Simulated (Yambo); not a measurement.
# GaAs (Pmm2) in Yambo: notebook

Runs on GaAs. Level: PBE. Tasks: optical spectrum.

Everything below comes from runs of Yambo 5.3.0. Logs are shortened: lines on timing, memory, paths and dates and some standing lists are left out, and cuts for length are marked.

## Step 1: The structure

It takes space group Pmm2 (No. 25, orthorhombic). The conventional cell has a = 2.675 Å, b = 5.269 Å, c = 2.822 Å, α = 90.00°, β = 90.00°, γ = 90.00°. Around As (site symmetry mm2) lie 4 As at 2.68 to 2.82 Å and 2 Ga at 2.82 Å. Ga (site symmetry mm2) has 4 Ga at 2.68 to 2.82 Å and 2 As at 2.82 Å as nearest neighbours.

Measurements of this composition are mostly on another form, of space group No. 216.

## Step 2: Optical spectrum, PBE

optics2.in

```
optics
chi
tddft
Chimod= "ALDA"
% BndsRnXd
 1 | 34 |
%
NGsBlkXd= 2 Ry
% LongDrXd
 1 | 1 | 0 |
%
% QpntsRXd
 1 | 1 |
%
% EnRngeXd
 0 | 30 | eV
%
% DmRngeXd
 0.1 | 0.1 | eV
%
ETStpsXd= 150
FxcGRLc= 2 Ry
VXCRLvcs= 2 Ry
```

scf.in

```
&CONTROL
  calculation = 'scf'
  prefix = 'pwscf'
  outdir = './tmp'
  pseudo_dir = './pseudo'
/
&SYSTEM
  ibrav = 0
  nat = 2
  ntyp = 2
  ecutwfc = 84
  nbnd = 21
  occupations = 'smearing'
  smearing = 'fd'
  degauss = 0.00367493
  force_symmorphic = .true.
/
&ELECTRONS
  conv_thr = 4d-10
  electron_maxstep = 120
  mixing_beta = 0.5
/
ATOMIC_SPECIES
As    74.9216 As.upf
Ga    69.7230 Ga.upf
CELL_PARAMETERS angstrom
   2.6750630000    0.0000000000    0.0000000000
   0.0000000000    5.2694780000    0.0000000000
   0.0000000000    0.0000000000    2.8221000000
ATOMIC_POSITIONS crystal
As     0.0000000000    0.0000000000    0.0006130000
Ga     0.0000000000    0.5000000000    0.6493870000
K_POINTS automatic
10 6 10 0 0 0
```

nscf.in

```
&CONTROL
  calculation = 'nscf'
  prefix = 'pwscf'
  outdir = './tmp'
  pseudo_dir = './pseudo'
/
&SYSTEM
  ibrav = 0
  nat = 2
  ntyp = 2
  ecutwfc = 84
  nbnd = 34
  occupations = 'smearing'
  smearing = 'fd'
  degauss = 0.00367493
  force_symmorphic = .true.
/
&ELECTRONS
  conv_thr = 1d-08
  diago_full_acc = .true.
  diago_thr_init = 1d-06
/
ATOMIC_SPECIES
As    74.9216 As.upf
Ga    69.7230 Ga.upf
CELL_PARAMETERS angstrom
   2.6750630000    0.0000000000    0.0000000000
   0.0000000000    5.2694780000    0.0000000000
   0.0000000000    0.0000000000    2.8221000000
ATOMIC_POSITIONS crystal
As     0.0000000000    0.0000000000    0.0006130000
Ga     0.0000000000    0.5000000000    0.6493870000
K_POINTS automatic
10 6 10 0 0 0
```

Potentials or basis: PseudoDojo 0.4.1 SR PBE standard.

Run with:

```
> OMP_NUM_THREADS=1 pw.x -in scf.in > scf.out
> OMP_NUM_THREADS=1 pw.x -in nscf.in > nscf.out
> cd tmp/pwscf.save; p2y; mv SAVE ../..; cd ../..
> OMP_NUM_THREADS=1 yambo
> OMP_NUM_THREADS=1 yambo -F optics2.in -J optics2 -C optics2_out
```

Yambo's report:

```text
[... sections 02.01 to 02.04 as in the set-up run ...]

  [02.05] Energies & Occupations
  ==============================

  [X] === General ===
  [X] Electronic Temperature                        :  0.258606E-1   300.100    [eV K]
  [X] Bosonic    Temperature                        :  0.258606E-1   300.100    [eV K]
  [X] Finite Temperature mode                       : yes
  [X] El. density                                   :  0.70386E+24 [cm-3]
  [X] Fermi Level                                   :  10.86841 [eV]

  [X] === Gaps and Widths ===
  [X] Conduction Band Min                           :  10.86841 [eV]
  [X] Valence Band Max                              :  10.86841 [eV]
  [X] Filled Bands                                  :  12
  [X] Metallic Bands                                :  13  16
  [X] Empty Bands                                   :   17   34

  [X] === Metallic Characters ===
  [X] N of el / N of met el                         :  28.00000   4.02843
  [X] Average metallic occ.                         :  0.251777

  [WARNING] [X] Metallic system

 [03] Transferred momenta grid and indexing
 ==========================================

 IBZ Q-points                                      :  144
 BZ  Q-points                                      :   600

 K/Q-points units:
 rlu = crystal or reduced units; cc = cartesian coordinates; iku = interal k-units

 Q [  1]        [rlu]:  0.000000  0.000000  0.000000
 Q [  2]        [rlu]:  0.000000  0.000000  0.100000
 Q [  3]        [rlu]:  0.000000  0.000000  0.200000
 Q [  4]        [rlu]:  0.000000  0.000000  0.300000
 Q [  5]        [rlu]:  0.000000  0.000000  0.400000
 Q [  6]        [rlu]:  0.000000  0.000000 -0.500000
[... 42 lines left out ...]
 Q [ 49]        [rlu]:  0.200000  0.000000  0.000000
 Q [ 50]        [rlu]:  0.200000  0.000000  0.100000

 Remaining 94 points informations can be written running with -fatlog

 [04] Dipoles
 ============

  [04.01] Setup: observables and procedures
  =========================================

  [WF-Oscillators/G space/Transverse up loader] Normalization (few states)  min/max  :  0.32320E-17   1.0000

  [WR./optics2//ndb.dipoles]------------------------------------------------------
   Brillouin Zone Q/K grids (IBZ/BZ)                :   144   600   144   600
   RL vectors                                       :   4543 [WF]
   Fragmentation                                    : yes
   Electronic Temperature                           :  300.1000 [K]
   Bosonic    Temperature                           :  300.1000 [K]
   DIP band range                                   :    1   34
   DIP band range limits                            :  16  13
   DIP e/h energy range                             : -1.000000 -1.000000 [eV]
   RL vectors in the sum                            :   4543
   [r,Vnl] included                                 : yes
   Bands ordered                                    : yes
   Direct v evaluation                              : no
   Approach used                                    : G-space v
   Dipoles computed                                 : R V P [G-space]
   Wavefunctions                                    : Perdew, Burke & Ernzerhof(X)+Perdew, Burke & Ernzerhof(C)

  [WARNING] [r,Vnl^pseudo] included in position and velocity dipoles.

  [WARNING] In case H contains other non local terms, these are neglected

 [05] Optics
 ===========

 [xc] Functional : Perdew, Burke & Ernzerhof(X)+Perdew, Burke & Ernzerhof(C)
 [xc] LIBXC used to calculate xc functional
  PP Number of Atomic Species                      :  2
  NLCC RL compoments                               :  27905
 [X-CG] R(p) Tot o/o(of R):   34825  173915     100

 [WARNING] The system is a metal but Drude term not included.
```

o-optics2.eps_q1_inv_alda_dyson:

```text
# Absorption @ Q(1):  0.707106781     0.707106781      0.00000000    [q->0 direction]
#
# [ X ] Hartree size                              :  21
# [GEN] GF Energies                               : Perdew, Burke & Ernzerhof(X)+Perdew, Burke & Ernzerhof(C)
# [GEN] Green`s Function                          : Retarded
#
# [GEN] Gauge                                     : Length
# [GEN] [r,Vnl] included                          : yes
#
#    E[1] [eV]          Im(eps)            Re(eps)            Im(eps_o)          Re(eps_o)
#
        0.000000           0.48107E-14        393.0704           0.28552E-14        395.9096
        0.201342           211.0727           46.08109           211.1492           45.99677
        0.402685           87.89069           25.99811           88.25561           26.69213
        0.604027           40.65146          -8.296154           40.69488          -7.772223
        0.805369           22.31202           14.04551           22.43301           14.78580
        1.006711           24.00918           35.33387           24.31546           36.06043
[... 142 lines left out ...]
        29.79866           0.119758           0.805331           0.120949           0.790747
        30.00000           0.118305           0.806602           0.120568           0.791013
#
```

Run time: 3.6 min. Hardware: 1 thread of Arm Neoverse V2, shared host; peak memory 1.1 GiB.

Results:

* Band gap on the k mesh, mean-field level: none (metal or under the smearing width)
* Peak of the energy-loss function: 12.5 eV

Dielectric function (along the field direction of the input):
```
energy (eV)  real part  imaginary part
       0.40      26.00           87.89
       1.41     -26.83           57.52
       2.42     -13.18           10.68
       3.42      -8.08            6.13
       4.43      -1.93            3.71
       5.44      -3.49            3.41
       6.44      -2.52            2.39
       7.45      -2.45            2.86
       8.46      -1.62            0.94
       9.46      -0.54            0.67
      10.67      -0.78            0.91
      11.68      -0.21            0.43
      12.68       0.16            0.24
      13.69       0.26            0.41
      14.70       0.33            0.39
      15.70       0.38            0.27
      16.71       0.50            0.28
      17.72       0.55            0.35
      18.72       0.56            0.30
      19.93       0.54            0.26
```

Energy-loss function:
| energy (eV) | loss |
| --- | --- |
| 0.0 | 0.000 |
| 1.2 | 0.009 |
| 2.6 | 0.058 |
| 3.8 | 0.067 |
| 5.2 | 0.136 |
| 6.4 | 0.198 |
| 7.9 | 0.215 |
| 9.1 | 0.600 |
| 10.5 | 0.697 |
| 11.7 | 1.893 |
| 13.1 | 1.625 |
| 14.3 | 1.910 |
| 15.7 | 1.253 |
| 16.9 | 0.739 |
| 18.3 | 0.793 |
| 19.5 | 0.860 |
| 20.9 | 0.534 |
| 22.1 | 0.673 |
| 23.6 | 0.542 |
| 24.8 | 0.290 |
| 26.2 | 0.290 |
| 27.4 | 0.227 |
| 28.8 | 0.214 |
| 30.0 | 0.178 |

Caveat: the LDA kernel is used on GGA states, which is inconsistent by a few percent; the intraband (Drude) term of the metal is left out; the ground state has no gap, which makes the many-body step unreliable; spectra need much finer meshes, so this one isn't converged; these spectra lack excitons.

[end of part 1 of 2]
